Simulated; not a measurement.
TiSe2: relaxation of cell and atoms with HISS

The system is TiSe2.

```
Se Ti
1.0
     3.53600    0.00000    0.00000
    -1.76800    3.06227    0.00000
     0.00000    0.00000    6.00400
Se Ti
2 1
Direct
  0.66667 0.33333 0.74480
  0.33333 0.66667 0.25520
  0.00000 0.00000 0.00000
```

```
Program             : unnamed code
Task                : relaxation of cell and atoms
Functional          : HISS
Potentials or basis : built-in PAW
Cutoff              : 420 eV (not typed: the program's choice for these potentials)
k mesh              : 5 × 5 × 3
Occupations         : fermi-dirac, width 0.05 eV
Spin                : no spin polarisation
```

```
Relaxed volume                         : 23.54 Å³/atom
Relaxed cell                           : a = 3.575 Å, b = 3.575 Å, c = 6.382 Å, α = 90.00°, β = 90.00°, γ = 120.00°
Space group after relaxing (to 0.05 Å) : P-3m1 (No. 164)
Energy gained by relaxing              : 15.6 meV/atom
Ionic steps                            : 7
Pressure after relaxing                : 0.0 GPa
Band gap on the k mesh                 : 0.57 eV, indirect (least direct gap 0.99 eV)
```

The path:
```
step  energy change (eV)  largest force (eV/Å)  volume (Å³)
   1              0.0000                0.5115        65.01
   2             -0.0415                0.0167        68.25
   3             -0.0446                0.0122        69.10
   4             -0.0461                0.0016        70.08
   5             -0.0462                0.0006        70.50
   6             -0.0462                0.0000        70.63
   7             -0.0469                0.0002        70.63
```

Final structure:
```cif
data_structure
_symmetry_space_group_name_H-M 'P 1'
_symmetry_Int_Tables_number 1
_cell_length_a 3.5747
_cell_length_b 3.5747
_cell_length_c 6.3824
_cell_angle_alpha 90.000
_cell_angle_beta 90.000
_cell_angle_gamma 120.000
_cell_volume 70.63
loop_
_atom_site_label
_atom_site_type_symbol
_atom_site_fract_x
_atom_site_fract_y
_atom_site_fract_z
_atom_site_occupancy
Se1 Se 0.66667 0.33333 0.76716 1
Se2 Se 0.33333 0.66667 0.23284 1
Ti1 Ti 0.00000 0.00000 0.00000 1
```

Levels at points of the mesh, in eV from the valence-band top:
```csv
k point,band 18,band 19,band 20,band 21,band 22,band 23,band 24
"(0.00, 0.00, 0.00)",-3.52,-3.52,-0.67,0.00,0.00,0.99,0.99
```

Run time: 2 min on 2 threads of AMD EPYC 9R45 96-Core Processor (Zen 5), with other jobs on the host, peak memory 1.6 GiB.

Caveat: odd divisions of the mesh miss points on the zone boundary, where band edges often lie, so the gap on the mesh can be too wide; the plane-wave basis is chosen anew once the cell has moved, so the energies of steps on either side of that aren't comparable; the PAW data sets come from PBE, with cores solved anew for the run's functional, which leaves a small shift of forces and pressure. Zero-point motion and thermal expansion aren't in these numbers.
